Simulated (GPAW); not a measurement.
The system is NbRh.

```
CELL_PARAMETERS angstrom
4.51000 0.00000 0.00000
0.00000 2.81300 0.00000
0.00000 0.00000 4.80800
ATOMIC_POSITIONS crystal
Rh 0.75000 0.50000 0.32800
Rh 0.25000 0.50000 0.67200
Nb 0.75000 0.00000 0.81800
Nb 0.25000 0.00000 0.18200
```

Base run:

- Program: GPAW 26.7.0
- Functional: r2SCAN
- Potentials or basis: GPAW PAW data sets (gpaw-data 1.2.1)
- Cutoff: 600 eV
- Basis: pw
- k mesh: 5 × 7 × 5
- Occupations: fermi-dirac, width 0.05 eV
- Spin: no spin polarisation

Its results: band gap on the k mesh none (metal or under the smearing width); pressure 8.3 GPa; largest force 0.773 eV/Å.

**Question.** The run is repeated on the same cell with these changes: hubbard terms from none to Nb d U = 8 eV, Rh d U = 8 eV. What comes out?

**Answer.** Band gap on the k mesh none (metal or under the smearing width); pressure 33.0 GPa; largest force 1.483 eV/Å.

Caveats: the PAW data sets were made with another functional, which shifts forces and pressure a little; the pressure on the cell as given is tens of GPa (some runs); U without spin polarisation on a metal has little footing (some runs); the U is typed as a test and isn't derived for this compound (some runs).

Wall-clock times with 4 atoms in the input: r2SCAN single point, 6.8 min on one thread of Intel Xeon Platinum 8259CL (Skylake/Cascade Lake); r2SCAN+U single point, 13 min on one thread of Arm Neoverse V1. Each time covers all that its run computed. The hosts were shared with other jobs.
